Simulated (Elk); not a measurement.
# Compton profiles of P (Cmce)

```yaml
crystal:
  lattice:
    - [1.65820, -5.24200, 0.00000]
    - [1.65820, 5.24200, 0.00000]
    - [0.00000, 0.00000, 4.37930]
  atoms:
    - { symbol: P, position: [0.89838, 0.10162, 0.08068] }
    - { symbol: P, position: [0.60162, 0.39838, 0.58068] }
    - { symbol: P, position: [0.10162, 0.89838, 0.91932] }
    - { symbol: P, position: [0.39838, 0.60162, 0.41932] }
```

Conventional cell: a = 3.316 Å, b = 10.484 Å, c = 4.379 Å, α = 90.00°, β = 90.00°, γ = 90.00°. P (atom 1) has 3 P at 2.22 to 2.24 Å as nearest neighbours.

Unless marked otherwise, the numbers come from PBEsol, all-electron APW+lo in Elk 11.2.3 with local patches, scalar-relativistic. k mesh 8×8×6, Fermi-Dirac smearing of 0.027 eV, RKmax 7.5. Cell and positions are as listed in the database, not relaxed. The structure is one entry of a database and needn't be the stable phase.

The momentum density of the 20 electrons in bands (cores left out) is summed up to 8 bohr⁻¹ and integrated over planes: J(p) = ∬ ρ(p) d²p⊥, in electrons a cell per bohr⁻¹, impulse approximation, no correlation correction.

Q: What are the directional profiles (Cartesian directions)?

A: 

| p (bohr⁻¹) | J[x] | J[y] | J[z] |
| --- | --- | --- | --- |
| 0.00 | 12.964 | 12.171 | 12.177 |
| 0.25 | 11.864 | 11.314 | 11.686 |
| 0.50 | 9.189 | 9.538 | 9.917 |
| 0.75 | 6.295 | 6.764 | 6.214 |
| 1.00 | 2.963 | 2.723 | 2.606 |
| 1.25 | 0.718 | 0.963 | 0.976 |
| 1.50 | 0.409 | 0.467 | 0.478 |
| 1.75 | 0.313 | 0.312 | 0.307 |
| 2.00 | 0.250 | 0.251 | 0.244 |
| 2.25 | 0.207 | 0.204 | 0.209 |
| 2.50 | 0.180 | 0.173 | 0.178 |
| 2.75 | 0.155 | 0.150 | 0.149 |
| 3.00 | 0.128 | 0.127 | 0.124 |
| 3.25 | 0.098 | 0.104 | 0.102 |
| 3.50 | 0.081 | 0.085 | 0.082 |
| 3.75 | 0.068 | 0.069 | 0.068 |
| 4.00 | 0.058 | 0.055 | 0.055 |

Q: How many electrons have |p| along the first direction under 4 bohr⁻¹, and how large is the anisotropy?

A: Twice the area under J[x] is 19.71 (the cutoff trims the planes, and the coarse grid in p adds an error of a per cent or so) of 20; the rest lies at higher momentum, in the tails that orthogonality to the cores and any tightly bound shells give, or beyond the cutoff. Against J[x], the largest difference is J[y] − J[x] near p = 0.00, -0.792, or -6.1 % of J(0).

Keep in mind: this read-out of Elk was held against a second program or published values on a few crystals only.

The Elk run behind this (4 atoms in its input) took 7.2 min of wall time on 2 threads of Intel Xeon 6975P-C (Granite Rapids). Command: `OMP_NUM_THREADS=2 elk`. The host was shared with other jobs, which can slow a run.
